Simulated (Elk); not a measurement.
# Bi2Te3 (Tellurobismuthite) (R-3m) in Elk: band structure with TB-mBJ

Aim: the band structure of Bi2Te3 (Tellurobismuthite) with TB-mBJ.

All numbers are computed with Elk 11.2.3 (patched build); they aren't measurements. Logs are shortened: lines on timing, memory, paths and dates and some standing lists are left out, and cuts for length are marked.

**What was measured.**

“Vacancy and Antisite-Induced Ferromagnetism in Liquid-Phase Exfoliated Bi2Te3”, 2024, arxiv:2412.10539 quotes, for a bulk crystal of Bi2Te3: band gap 0.17 eV.

How close the calculation comes is told below.

## Step 1: The crystal as given

The structure is trigonal, space group R-3m (No. 166). The conventional cell has a = 4.386 Å, b = 4.386 Å, c = 30.497 Å, α = 90.00°, β = 90.00°, γ = 120.00°. Bi (site symmetry 3m) has 6 Te at 3.07 to 3.25 Å as nearest neighbours. Around Te (site symmetry 3m) lie 3 Bi at 3.07 Å. Around Te (site symmetry -3m) lie 6 Bi at 3.25 Å.

## Step 2: Band structure, TB-mBJ

File elk.in:

```
tasks
  0
  21

xctype
  100 208 12

rgkmax
  8.0

gmaxvr
  14.0

lmaxapw
  10

lmaxo
  10

nrmtscf
  1.5

nempty
  8

epsengy
  1e-05

maxscl
  120

stype
  3

swidth
  0.001837466

mixtype
  1

beta0
  0.15

metagga
  .true.

plot1d
  3 80
  0.0 0.0 0.0
  0.5 0.0 0.0
  0.5 0.1770083925 -0.1770083925

sppath
  './'

avec
  4.14416939130 2.39263731357 19.21032587430
  -4.14416939130 2.39263731357 19.21032587430
  0.00000000000 -4.78527462734 19.21032587430

atoms
  2
  'Bi.in'
  2
  0.6000000000 0.6000000000 0.6000000000   0.000 0.000 0.000
  0.4000000000 0.4000000000 0.4000000000   0.000 0.000 0.000
  'Te.in'
  3
  0.7905000000 0.7905000000 0.7905000000   0.000 0.000 0.000
  0.2095000000 0.2095000000 0.2095000000   0.000 0.000 0.000
  0.0000000000 0.0000000000 0.0000000000   0.000 0.000 0.000

ngridk
  7 7 7
```

File Bi.in:

```
 'Bi'                                       : spsymb
 'bismuth'                                  : spname
  -83.0000                                  : spzn
   380947.9285                              : spmass
  0.219529E-06    2.8000    49.7254    700    : rminsp, rmt, rmaxsp, nrmt
  24                                        : nstsp
   1   0   1   2.00000  T                   : nsp, lsp, ksp, occsp, spcore
   2   0   1   2.00000  T
   2   1   1   2.00000  T
   2   1   2   4.00000  T
   3   0   1   2.00000  T
   3   1   1   2.00000  T
   3   1   2   4.00000  T
   3   2   2   4.00000  T
   3   2   3   6.00000  T
   4   0   1   2.00000  T
   4   1   1   2.00000  T
   4   1   2   4.00000  T
   4   2   2   4.00000  T
   4   2   3   6.00000  T
   4   3   3   6.00000  T
   4   3   4   8.00000  T
   5   0   1   2.00000  T
   5   1   1   2.00000  T
   5   1   2   4.00000  T
   5   2   2   4.00000  F
   5   2   3   6.00000  F
   6   0   1   2.00000  F
   6   1   1   1.00000  F
   6   1   2   2.00000  F
   1                                        : apword
    0.1500   0  F                           : apwe0, apwdm, apwve
   0                                        : nlx
   5                                        : nlorb
   0   2                                    : lorbl, lorbord
    0.1500   0  F                           : lorbe0, lorbdm, lorbve
    0.1500   1  F
   1   2                                    : lorbl, lorbord
    0.1500   0  F                           : lorbe0, lorbdm, lorbve
    0.1500   1  F
   2   2                                    : lorbl, lorbord
    0.1500   0  F                           : lorbe0, lorbdm, lorbve
    0.1500   1  F
   2   2                                    : lorbl, lorbord
    0.1500   0  F                           : lorbe0, lorbdm, lorbve
   -0.9498   0  T
   0   2                                    : lorbl, lorbord
    0.1500   0  F                           : lorbe0, lorbdm, lorbve
   -0.5393   0  T
```

File Te.in:

```
 'Te'                                       : spsymb
 'tellurium'                                : spname
  -52.0000                                  : spzn
   232600.5708                              : spmass
  0.277350E-06    2.6000    40.9670    600    : rminsp, rmt, rmaxsp, nrmt
  17                                        : nstsp
   1   0   1   2.00000  T                   : nsp, lsp, ksp, occsp, spcore
   2   0   1   2.00000  T
   2   1   1   2.00000  T
   2   1   2   4.00000  T
   3   0   1   2.00000  T
   3   1   1   2.00000  T
   3   1   2   4.00000  T
   3   2   2   4.00000  T
   3   2   3   6.00000  T
   4   0   1   2.00000  T
   4   1   1   2.00000  T
   4   1   2   4.00000  T
   4   2   2   4.00000  F
   4   2   3   6.00000  F
   5   0   1   2.00000  F
   5   1   1   2.00000  F
   5   1   2   2.00000  F
   1                                        : apword
    0.1500   0  F                           : apwe0, apwdm, apwve
   0                                        : nlx
   5                                        : nlorb
   0   2                                    : lorbl, lorbord
    0.1500   0  F                           : lorbe0, lorbdm, lorbve
    0.1500   1  F
   1   2                                    : lorbl, lorbord
    0.1500   0  F                           : lorbe0, lorbdm, lorbve
    0.1500   1  F
   2   2                                    : lorbl, lorbord
    0.1500   0  F                           : lorbe0, lorbdm, lorbve
    0.1500   1  F
   2   2                                    : lorbl, lorbord
    0.1500   0  F                           : lorbe0, lorbdm, lorbve
   -1.5022   0  T
   0   2                                    : lorbl, lorbord
    0.1500   0  F                           : lorbe0, lorbdm, lorbve
   -0.5594   0  T
```

Potentials or basis: APW+lo.

The run is started by

```bash
> OMP_NUM_THREADS=8 elk
```

INFO.OUT:

```text
┌─────────────────────────┐
│ Elk code version 11.2.3 │
└─────────────────────────┘

All units are atomic (Hartree, Bohr, etc.)

┌─────────────────────────────────────────────────┐
│ Ground-state run starting from atomic densities │
└─────────────────────────────────────────────────┘

Lattice vectors :
   4.144169391       2.392637314       19.21032587
  -4.144169391       2.392637314       19.21032587
   0.000000000      -4.785274627       19.21032587

Reciprocal lattice vectors :
  0.7580753480      0.4376750062      0.1090244443
 -0.7580753480      0.4376750062      0.1090244443
 -0.8116614633E-17 -0.8753500125      0.1090244443

Unit cell volume      :    1142.879263
Brillouin zone volume :   0.2170397360

Muffin-tin inner radius fraction :   0.1000000000E-01

Nuclei treated as point charges

Species : 1 (Bi)
 parameters loaded from : Bi.in
 name : bismuth
 nuclear charge    :   -83.00000000
 electronic charge :    83.00000000
 atomic mass :    380947.9285
 muffin-tin radius :    2.800000000
 number of radial points in muffin-tin :   2097
 inner part over the whole radius :   0.9973781724E-02
 number on inner part of muffin-tin    :   1389
 approximate nuclear radius :   0.1052171418E-03
 number of mesh points to nuclear radius :    531
 atomic positions (lattice), magnetic fields (Cartesian) :
  1 :   0.10000000  0.10000000  0.10000000    0.00000000  0.00000000  0.00000000
  2 :  -0.10000000 -0.10000000 -0.10000000    0.00000000  0.00000000  0.00000000

Species : 2 (Te)
 parameters loaded from : Te.in
 name : tellurium
 nuclear charge    :   -52.00000000
 electronic charge :    52.00000000
 atomic mass :    232600.5708
 muffin-tin radius :    2.600000000
 number of radial points in muffin-tin :   1797
 inner part over the whole radius :   0.9972119356E-02
 number on inner part of muffin-tin    :   1187
 approximate nuclear radius :   0.8944870508E-04
 number of mesh points to nuclear radius :    436
 atomic positions (lattice), magnetic fields (Cartesian) :
  1 :   0.29050000  0.29050000  0.29050000    0.00000000  0.00000000  0.00000000
  2 :  -0.29050000 -0.29050000 -0.29050000    0.00000000  0.00000000  0.00000000
  3 :   0.50000000  0.50000000  0.50000000    0.00000000  0.00000000  0.00000000

Total number of atoms per unit cell :    5
Total muffin-tin volume :    404.7711751
 ratio of muffin-tin to unit cell volume :   0.3541679234

Spin treatment :
 spin-unpolarised

Number of Bravais lattice symmetries :   12
Number of crystal symmetries         :   12
Crystal has inversion symmetry
Real symmetric eigensolver will be used

k-point grid :      7     7     7
k-point offset :    0.000000000       0.000000000       0.000000000
k-point set is reduced with full crystal symmetry group
Total number of k-points :       44

Muffin-tin radius times maximum |G+k| :    8.000000000
 using average radius
Maximum |G+k| for APW functions       :    2.985074627
Maximum (1/2)|G+k|²                   :    4.455335264
Maximum |G| for potential and density :    16.00000000
Constant for pseudocharge density :   11
 order of it for each species :   18  18
 order of it for pair densities of each species (exact exchange by exxq0 0: 22) :   14  12
Radial integration step length :    1

G-vector grid sizes :    105   105   105
Number of G-vectors :    78997

Maximum angular momentum used for
 APW functions            :   10
 outer part of muffin-tin :   10
 inner part of muffin-tin :    2

Total nuclear charge    :   -322.0000000
Total core charge       :    244.0000000
Total valence charge    :    78.00000000
Total excess charge     :    0.000000000
Total electronic charge :    322.0000000

Effective Wigner radius, rₛ :   0.9462777397

Number of empty states         :     40
Total number of valence states :     80
Total number of core states    :    244

Third-order local-orbitals added for an l without core states : T
Total number of local-orbitals :     75

Using Libxc version 7.0.0
Exchange-correlation functional :    100   208    12
 mgga_x_tb09; lda_c_pw
 gradient requirement :    6
 meta-GGA
 potential-only functional

Smearing type :    3
 Fermi-Dirac
Smearing width :   0.1837466000E-02
Effective electronic temperature (K) :    580.2258717

Mixing type :    1
 Adaptive linear mixing

Kohn-Sham potential initialised from atomic data

┌──────────────────────────────┐
│ Self-consistent loop started │
└──────────────────────────────┘

┌─────────────────┐
│ Loop number : 1 │
└─────────────────┘

Energies :
 Fermi                       :    -0.44482299138324
 sum of occupied eigenvalues :     -40726.498037520
 electron kinetic            :      73093.389030948
 core electron kinetic       :      72087.999912932
 Coulomb                     :     -136046.73403938
 Coulomb potential           :     -110102.19187777
 nuclear-nuclear             :     -4853.3417626690
 electron-nuclear            :     -152353.14045356
 Madelung                    :     -80995.638100499
 xc potential                :     -3717.6951906980
 exchange                    :      0.0000000000000
 correlation                 :      0.0000000000000
 electron entropic           :    -0.44663276885263E-09
 total energy                :     -62953.345008436

Density of states at Fermi energy :   0.6995525965E-05
 (states/Hartree/unit cell)
[... 6 lines left out ...]
Charges :
 core                        :    244.0000000
 valence                     :    78.00000000
 interstitial                :    4.283751945
 muffin-tins (core leakage)
  species : 1 (Bi)
   atom 1                    :    81.05592213     (  0.1275401108E-03)
   atom 2                    :    81.05592213     (  0.1275401108E-03)
  species : 2 (Te)
   atom 1                    :    51.81556676     (  0.9420782271E-04)
   atom 2                    :    51.81556676     (  0.9420782271E-04)
   atom 3                    :    51.97327027     (  0.9450961556E-04)
 total in muffin-tins        :    317.7162481
 total calculated charge     :    321.9994657
 total charge                :    322.0000000
 error                       :   0.5343004593E-03

Tran-Blaha '09 constant c :    1.390744458

┌─────────────────┐
│ Loop number : 2 │
└─────────────────┘

Energies :
 Fermi                       :    -0.14425437505937
 sum of occupied eigenvalues :     -39933.374079638
 electron kinetic            :      72424.667640599
 core electron kinetic       :      71562.428498685
 Coulomb                     :     -135184.79351126
 Coulomb potential           :     -109853.04632350
 nuclear-nuclear             :     -4853.3417626690
 electron-nuclear            :     -150879.06738689
 Madelung                    :     -80258.270349507
 xc potential                :     -2504.9953967331
 exchange                    :      0.0000000000000
 correlation                 :      0.0000000000000
 electron entropic           :    -0.36691210973234E-04
 total energy                :     -62760.125907351

Density of states at Fermi energy :    2.519577000
 (states/Hartree/unit cell)
[... 6 lines left out ...]
Charges :
 core                        :    244.0000000
 valence                     :    78.00000000
 interstitial                :    7.194532471
 muffin-tins (core leakage)
  species : 1 (Bi)
   atom 1                    :    82.24441471     (  0.3477395668E-03)
   atom 2                    :    82.24441471     (  0.3477395668E-03)
  species : 2 (Te)
   atom 1                    :    49.67273986     (  0.2293190604E-03)
   atom 2                    :    49.67273986     (  0.2293190604E-03)
   atom 3                    :    50.97115840     (  0.2321824934E-03)
 total in muffin-tins        :    314.8054675
 total calculated charge     :    321.9986160
 total charge                :    322.0000000
 error                       :   0.1383969256E-02

Tran-Blaha '09 constant c :    1.259434864

RMS change in Kohn-Sham potential (target) :    893.1522413     (   1000000.000    )
Absolute change in total energy (target)   :    193.2191011     (  0.1000000000E-05)

[... 51 loops left out; their totals and residuals stand in TOTENERGY.OUT and RMSDVS.OUT ...]

┌──────────────────┐
│ Loop number : 54 │
└──────────────────┘

Energies :
 Fermi                       :     0.22010767702258
 sum of occupied eigenvalues :     -39202.047799875
 electron kinetic            :      72101.085173866
 core electron kinetic       :      71307.827194381
 Coulomb                     :     -134328.20099437
 Coulomb potential           :     -109499.51432074
 nuclear-nuclear             :     -4853.3417626690
 electron-nuclear            :     -149525.20977425
 Madelung                    :     -79578.443834004
 xc potential                :     -1803.6186530002
 exchange                    :      0.0000000000000
 correlation                 :      0.0000000000000
 electron entropic           :    -0.91373754441946E-06
 total energy                :     -62227.115821423

Density of states at Fermi energy :   0.3549265972E-01
 (states/Hartree/unit cell)
[... 6 lines left out ...]
Charges :
 core                        :    244.0000000
 valence                     :    78.00000000
 interstitial                :    10.04226012
 muffin-tins (core leakage)
  species : 1 (Bi)
   atom 1                    :    81.03800836     (  0.6438105638E-03)
   atom 2                    :    81.03800836     (  0.6438105638E-03)
  species : 2 (Te)
   atom 1                    :    49.93733947     (  0.3794841729E-03)
   atom 2                    :    49.93733947     (  0.3794841729E-03)
   atom 3                    :    50.00704422     (  0.3824137792E-03)
 total in muffin-tins        :    311.9577399
 total calculated charge     :    321.9975707
 total charge                :    322.0000000
 error                       :   0.2429270481E-02

Tran-Blaha '09 constant c :    1.192410303

RMS change in Kohn-Sham potential (target) :   0.1579498910E-01 (   1000000.000    )
Absolute change in total energy (target)   :   0.7448688848E-06 (  0.1000000000E-05)

Convergence targets achieved

┌──────────────────┐
│ Loop number : 55 │
└──────────────────┘

Energies :
 Fermi                       :     0.22010767614557
 sum of occupied eigenvalues :     -39202.047799600
 electron kinetic            :      72101.085177279
 core electron kinetic       :      71307.827198251
 Coulomb                     :     -134328.20099620
 Coulomb potential           :     -109499.51432445
 nuclear-nuclear             :     -4853.3417626690
 electron-nuclear            :     -149525.20977467
 Madelung                    :     -79578.443833980
 xc potential                :     -1803.6186524310
 exchange                    :      0.0000000000000
 correlation                 :      0.0000000000000
 electron entropic           :    -0.91373654093645E-06
 total energy                :     -62227.115819839

Density of states at Fermi energy :   0.3549261251E-01
 (states/Hartree/unit cell)
[... 6 lines left out ...]
Charges :
 core                        :    244.0000000
 valence                     :    78.00000000
 interstitial                :    10.04226011
 muffin-tins (core leakage)
  species : 1 (Bi)
   atom 1                    :    81.03800833     (  0.6438105649E-03)
   atom 2                    :    81.03800833     (  0.6438105649E-03)
  species : 2 (Te)
   atom 1                    :    49.93733951     (  0.3794841770E-03)
   atom 2                    :    49.93733951     (  0.3794841770E-03)
   atom 3                    :    50.00704419     (  0.3824137686E-03)
 total in muffin-tins        :    311.9577399
 total calculated charge     :    321.9975707
 total charge                :    322.0000000
 error                       :   0.2429270482E-02

Tran-Blaha '09 constant c :    1.192410308

┌──────────────────────────────┐
│ Self-consistent loop stopped │
└──────────────────────────────┘

Warning : core states of species 1 leak from the muffin-tin :   0.6438105649E-03

Warning : core states of species 2 leak from the muffin-tin :   0.3824137686E-03

Wrote STATE.OUT
```

Wall time 44 min (8 threads of Intel Xeon at 2.70GHz, shared host); peak memory 3.1 GiB.

What came out:

* Band gap on the k mesh: 0.56 eV, direct
* Band gap along the path: 0.56 eV, direct

Levels at the corners of the path, in eV from the valence-band top:
| point | band 36 | band 37 | band 38 | band 39 | band 40 | band 41 | band 42 | band 43 |
| --- | --- | --- | --- | --- | --- | --- | --- | --- |
| Γ | -1.83 | -1.01 | -1.01 | 0.00 | 0.56 | 0.71 | 0.71 | 2.10 |
| L | -2.98 | -2.42 | -1.06 | -0.54 | 0.77 | 1.13 | 2.82 | 2.96 |
| B1 | -2.58 | -1.98 | -1.06 | -0.83 | 1.35 | 1.53 | 2.59 | 3.31 |

Caveat: this is a model potential without an energy functional, so only levels have meaning; spin-orbit coupling is left out, which as a rule narrows the gap of such compounds by several tenths of an eV; some core charge leaks from the spheres.

## Step 3: Against experiment

Step 2. A measured gap of Bi2Te3 is 0.17 eV (quoted in “Vacancy and Antisite-Induced Ferromagnetism in Liquid-Phase Exfoliated Bi2Te3”, 2024, arxiv:2412.10539); the calculated 0.56 eV misses it by +0.39 eV. Spin-orbit coupling on Bi, Te is left out. The value is that of TB-mBJ, without temperature or zero-point motion.
